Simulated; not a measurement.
# Telling polymorphs of SrLu2O4 apart by ¹⁷O

Level of theory: DFT, r2SCAN, plane waves and PAW, scalar-relativistic, 500 eV cutoff. Q(¹⁷O) = -25.58 mb, I = 5/2. The cells come from the Materials Project (computed, not necessarily observed phases), with the atoms as given. Calculated pressures reach 3 GPa in size and forces 0.4 eV/Å in them. Spin–orbit coupling is left out, which moves gradients at and beside heavy atoms (Lu) by some per cent and at some sites by far more.

(1) Rank the structures by their largest ¹⁷O |C_Q|, smallest first.
A. Fd-3m, 14 atoms in the cell run; O site: 3 Lu at 2.22 Å, 1 Sr at 2.37 Å
B. Cmcm, 14 atoms in the cell run; O sites: (1) 4 Lu at 2.35 Å; also 2 Sr at 3.01 Å. (2) 2 Lu at 2.15 Å, 2 Sr at 2.45 Å. (3) 3 Lu at 2.22–2.26 Å, 2 Sr at 2.67 Å.

Answers

(1) B (1.12 MHz), A (1.45 MHz).

Cost: of two timed runs behind this (inputs of 14 atoms), the shorter took 52 s of wall time and the longer 2.3 min, on one thread of Arm Neoverse V1. The hosts were shared, and the program was a development build.
